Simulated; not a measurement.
## SrMgF4: reading a single point

```
CELL_PARAMETERS angstrom
3.92996 0.00000 0.00000
1.96498 -7.23105 0.00000
0.00000 0.00000 -5.62792
ATOMIC_POSITIONS crystal
Sr 0.34183 0.31634 0.95382
Sr 0.65817 0.68366 0.45382
Mg 0.91650 0.16700 0.40520
Mg 0.08350 0.83300 0.90520
F 0.83980 0.32040 0.68700
F 0.16020 0.67960 0.18700
F 0.03270 0.93460 0.57090
F 0.96730 0.06540 0.07090
F 0.79990 0.40020 0.21310
F 0.20010 0.59980 0.71310
F 0.41570 0.16860 0.38700
F 0.58430 0.83140 0.88700
```

Level: r2SCAN, no spin polarisation; 500 eV; 7×7×5 Γ-centred mesh; gaussian occupations (width 0.1403 eV); the program, fixed geometry.

**Question.** Is it stable against the elements?

**Answer.** -4.02 eV an atom against the elements' usual phases (free molecules for gases, crystals otherwise, with no correction for O₂ or N₂), so it is bound against them; other compounds may still compete. Relaxing would lower it.

**Question.** Describe some of the short contacts.

**Answer.** Mg–F at 1.92 Å: least valence density 0.33 e/Å³ and ELF 0.07 there, a closed-shell (ionic or weak) contact. Sr–F at 2.46 Å: least valence density 0.23 e/Å³ and ELF 0.06 there, a closed-shell (ionic or weak) contact. Both are smooth PAW fields, read partly inside the augmentation spheres.

**Question.** Metal or insulator? Give the gap.

**Answer.** The gap is 7.71 eV, indirect (the least direct gap found is 7.80 eV).

**Question.** What is the character of the valence top and the conduction bottom?

**Answer.** Within 0.7 eV of the edges, the states project mainly on F p (99 %) below the gap and on Sr s (45 %), Mg s (23 %) and F s (16 %) above it.

Origin: a database entry at a rescaled volume.

Timing: the run behind this (12 atoms in its input) took 3 min of wall time on one thread (processor not recorded). The program was a development build.
